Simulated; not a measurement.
## Calculated gradients around a point defect for AlN with La replacing Al

Defect: La replacing Al, neutral cell, 32 atoms; a supercell of AlN (wurtzite type, P6_3mc) built from an entry of the Crystallography Open Database (COD), with the ions relaxed around the defect (PBE).

Space group P3m1 (No. 156); a = 6.2260, c = 9.9620 Å, γ = 120.00°.

| site | Wyckoff | site symmetry | x | y | z |
| --- | --- | --- | --- | --- | --- |
| La | 1a | 3m. | 0.0000 | 0.0000 | 0.0144 |
| Al2 | 1a | 3m. | 0.0000 | 0.0000 | 0.4880 |
| Al3 | 3d | .m. | 0.0069 | 0.5034 | 0.9929 |
| Al4 | 3d | .m. | 0.9951 | 0.4976 | 0.5023 |
| Al9 | 3d | .m. | 0.1721 | 0.8279 | 0.2631 |
| Al10 | 3d | .m. | 0.1685 | 0.8315 | 0.7384 |
| Al15 | 1c | 3m. | 0.6667 | 0.3333 | 0.2446 |
| Al16 | 1c | 3m. | 0.6667 | 0.3333 | 0.7502 |
| N17 | 1a | 3m. | 0.0000 | 0.0000 | 0.2470 |
| N18 | 1a | 3m. | 0.0000 | 0.0000 | 0.6858 |
| N19 | 3d | .m. | 0.0036 | 0.5018 | 0.1875 |
| N20 | 3d | .m. | 0.9926 | 0.4963 | 0.6875 |
| N25 | 3d | .m. | 0.1723 | 0.8277 | 0.4494 |
| N26 | 3d | .m. | 0.1847 | 0.8153 | 0.9231 |
| N31 | 1c | 3m. | 0.6667 | 0.3333 | 0.4344 |
| N32 | 1c | 3m. | 0.6667 | 0.3333 | 0.9427 |

One atom of each set is listed.

Computed with an electronic-structure code: DFT, PBE, plane waves and PAW, scalar-relativistic, 420 eV cutoff, Γ-centred 4×4×2 k-points, Fermi–Dirac smearing 0.01 eV.

Conventions: |V_zz| ≥ |V_yy| ≥ |V_xx|, η = (V_xx − V_yy)/V_zz, C_Q = eQV_zz/h.

Moments used: Q(139La) = 206.0 mb; Q(14N) = 20.44 mb; Q(27Al) = 146.6 mb.

The last gradient column comes from a run on the pure host: its own cell of 4 atoms at the same lattice, PBE, 12×12×7 k-points, ions relaxed with PBE. Small differences can come from the two k-meshes. Its pressure is 4 GPa.

Question: What gradients do the nuclei at and around the defect feel?

Answer: The run is not spin-polarised.

```json
{"site": "La", "atoms alike": "1", "distance (Å)": "0.00", "to the next image (Å)": "6.23", "V_zz (10²¹ V/m²)": "-19.68", "η": "0.00", "C_Q (MHz)": "-98.0", "V_zz (η) in the pure host": "Al 0.48 (0.00)"}
{"site": "N26", "atoms alike": "3", "distance (Å)": "2.19", "to the next image (Å)": "4.70", "V_zz (10²¹ V/m²)": "-3.55", "η": "0.06", "C_Q (MHz)": "-1.76", "V_zz (η) in the pure host": "-0.017 (0.00)"}
{"site": "N17", "atoms alike": "1", "distance (Å)": "2.32", "to the next image (Å)": "6.64", "V_zz (10²¹ V/m²)": "-3.35", "η": "0.00", "C_Q (MHz)": "-1.65", "V_zz (η) in the pure host": "-0.017 (0.00)"}
{"site": "Al9", "atoms alike": "3", "distance (Å)": "3.10", "to the next image (Å)": "5.32", "V_zz (10²¹ V/m²)": "-1.30", "η": "0.63", "C_Q (MHz)": "-4.62", "V_zz (η) in the pure host": "0.48 (0.00)"}
{"site": "Al3", "atoms alike": "3", "distance (Å)": "3.12", "to the next image (Å)": "3.12", "V_zz (10²¹ V/m²)": "2.10", "η": "0.39", "C_Q (MHz)": "7.44", "V_zz (η) in the pure host": "0.48 (0.00)"}
{"site": "N18", "atoms alike": "1", "distance (Å)": "3.27", "to the next image (Å)": "6.69", "V_zz (10²¹ V/m²)": "0.43", "η": "0.00", "C_Q (MHz)": "0.214", "V_zz (η) in the pure host": "-0.017 (0.00)"}
{"site": "Al10", "atoms alike": "3", "distance (Å)": "3.30", "to the next image (Å)": "5.48", "V_zz (10²¹ V/m²)": "0.99", "η": "0.00", "C_Q (MHz)": "3.50", "V_zz (η) in the pure host": "0.48 (0.00)"}
{"site": "N19", "atoms alike": "3", "distance (Å)": "3.56", "to the next image (Å)": "3.56", "V_zz (10²¹ V/m²)": "-0.84", "η": "0.26", "C_Q (MHz)": "-0.416", "V_zz (η) in the pure host": "-0.017 (0.00)"}
{"site": "N32", "atoms alike": "1", "distance (Å)": "3.66", "to the next image (Å)": "3.66", "V_zz (10²¹ V/m²)": "-0.54", "η": "0.00", "C_Q (MHz)": "-0.269", "V_zz (η) in the pure host": "-0.017 (0.00)"}
{"site": "Al15", "atoms alike": "1", "distance (Å)": "4.26", "to the next image (Å)": "4.26", "V_zz (10²¹ V/m²)": "0.29", "η": "0.00", "C_Q (MHz)": "1.02", "V_zz (η) in the pure host": "0.48 (0.00)"}
{"site": "Al16", "atoms alike": "1", "distance (Å)": "4.46", "to the next image (Å)": "4.46", "V_zz (10²¹ V/m²)": "0.86", "η": "0.00", "C_Q (MHz)": "3.03", "V_zz (η) in the pure host": "0.48 (0.00)"}
{"site": "N20", "atoms alike": "3", "distance (Å)": "4.51", "to the next image (Å)": "4.51", "V_zz (10²¹ V/m²)": "-0.75", "η": "0.43", "C_Q (MHz)": "-0.370", "V_zz (η) in the pure host": "-0.017 (0.00)"}
{"site": "N31", "atoms alike": "1", "distance (Å)": "5.52", "to the next image (Å)": "5.52", "V_zz (10²¹ V/m²)": "-0.14", "η": "0.00", "C_Q (MHz)": "-0.071", "V_zz (η) in the pure host": "-0.017 (0.00)"}
{"site": "Al4", "atoms alike": "3", "distance (Å)": "5.77", "to the next image (Å)": "5.77", "V_zz (10²¹ V/m²)": "-0.31", "η": "0.28", "C_Q (MHz)": "-1.11", "V_zz (η) in the pure host": "0.48 (0.00)"}
```

The nearest sites are listed, then the nearest (where missing) and the farthest of each element: 14 of 16 sites, with |V_zz| up to 1.66 on the others.

Against the pure host, among the host's own atoms, the gradient tensor moves most on N26 at 2.19 Å, by 3.56 along its most changed direction (V_zz from -0.017 to -3.55); on Al4, the farthest listed (5.77 Å), it moves by 0.77. On Al4 the defect's part outweighs the host's, and V_zz turns sign along the same axis.

The impurity has 4 N at 2.19–2.32 Å; also 1 N at 3.27 Å.

The defect repeats with the cell of 32 atoms, so it feels its images. Al3, N19, N32, Al15, Al16, N20 and N31 and others lie about as near to a second image as to the first, so V_zz and η there (zeros too) aren't those beside a lone defect. The relaxation keeps the site symmetry 3m of the start, so the impurity can move only along its axis; a start off the site could end lower. Without spin–orbit coupling (the program notes it for La) the gradients can shift by some per cent, and by up to a factor of two, as the program warns. The cell keeps the host's lattice, and with the defect in it the PBE pressure is 15 GPa.

The relaxation (8 steps) took 2.1 min of wall time (2.1 min of CPU time) and 0.74 GiB at its peak, on 1 thread of Arm Neoverse V2 (aarch64; 8 cores open to the job, memory cap 3.0 GiB, no GPU), a shared host with a load of 0.6 a core.
